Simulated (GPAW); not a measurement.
# Mn3SnN: single point with PBE

Crystal: Mn3SnN.

```
CELL_PARAMETERS angstrom
4.06000 0.00000 0.00000
0.00000 4.06000 0.00000
0.00000 0.00000 4.06000
ATOMIC_POSITIONS crystal
Sn 0.00000 0.00000 0.00000
Mn 0.50000 0.50000 0.00000
Mn 0.50000 0.00000 0.50000
Mn 0.00000 0.50000 0.50000
N 0.50000 0.50000 0.50000
```

```yaml
Program: GPAW 26.7.0
Task: single point
Functional: PBE
Potentials_or_basis: GPAW PAW data sets (gpaw-data 1.2.1)
Cutoff: 800 eV
Basis: pw
k_mesh: 7 × 7 × 7
Occupations: fermi-dirac, width 0.05 eV
Spin: collinear spin, ferromagnetic start
Starting_moments: "[0.0, 5.5, 5.5, 5.5, 0.0] μB"
Maxiter: 150
```

- Pressure: -5.6 GPa
- Band gap on the k mesh: none (metal or under the smearing width)
- Net moment: 8.19 μB per cell
- Site moments: Sn -0.10; Mn +2.70; N -0.03 μB

Levels at points of the mesh, in eV from the Fermi level:
Spin up:
| k point | band 33 | band 34 | band 35 | band 36 | band 37 | band 38 | band 39 | band 40 |
| --- | --- | --- | --- | --- | --- | --- | --- | --- |
| (0.00, 0.00, 0.00) | -0.77 | -0.63 | -0.63 | -0.63 | 0.53 | 0.53 | 0.53 | 0.84 |
Spin down:
```tsv
k point	band 24	band 25	band 26	band 27	band 28	band 29	band 30	band 31	band 32	band 33
(0.00, 0.00, 0.00)	-1.83	-1.47	-1.47	-1.47	0.48	0.48	0.48	0.92	0.92	0.92
```

Run time: 3.3 min on 1 thread of Arm Neoverse V1 (shared host), peak memory 0.32 GiB.

Caveat: only a ferromagnetic start was run, and an antiferromagnetic order may lie lower in energy. With open d or f shells a metallic result of PBE can be an artefact of self-interaction; +U or a hybrid may open a gap.
